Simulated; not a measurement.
NiS: the effect of functional

The system is NiS.

```
Ni S
1.0
     3.40201    0.00000    0.00000
    -1.70101    2.94623    0.00000
     0.00000    0.00000    5.30416
Ni S
2 2
Cartesian
  0.0000 0.0000 2.6521
  0.0000 0.0000 0.0000
  1.7010 0.9821 3.9781
  0.0000 1.9642 1.3260
```

The cell isn't the ideal one: volume scaled by 0.98.

Alike in all runs:

| Item | Value |
| --- | --- |
| Program | unnamed code |
| Task | single point |
| Potentials or basis | all-electron LAPW, scalar-relativistic |
| Cutoff | 249 eV (chosen from the basis error) |
| Basis error allowed | 0.002 eV/atom |
| k mesh | 9 × 9 × 5 |
| Occupations | fermi-dirac, width 0.05 eV |
| Spin | collinear spin, ferromagnetic start |
| Starting moments | [1.0, 1.0, 0.0, 0.0] μB |

```tsv
functional	gap on the mesh (eV)	pressure (GPa)
LDA	none	-10.1
PBEsol	?	?
r2SCAN	0.74	7.4
```

Task: What does the run with functional PBEsol give?

Result: gap on the mesh none; pressure -5.9 GPa.

Caveats: the starting moments weren't kept; an odd mesh through Γ misses points on the zone boundary, where band edges often lie (some runs).

A gap of «none» marks a metal or a gap under the smearing width.

Wall time of the runs with 4 atoms in the input: PBEsol single point, 11 s; LDA single point, 12 s; r2SCAN single point, 2 min. They ran on 4 threads of Intel Xeon at 2.6 GHz (Ice Lake). Each time covers all that its run computed. The hosts were shared, and the program was a development build.
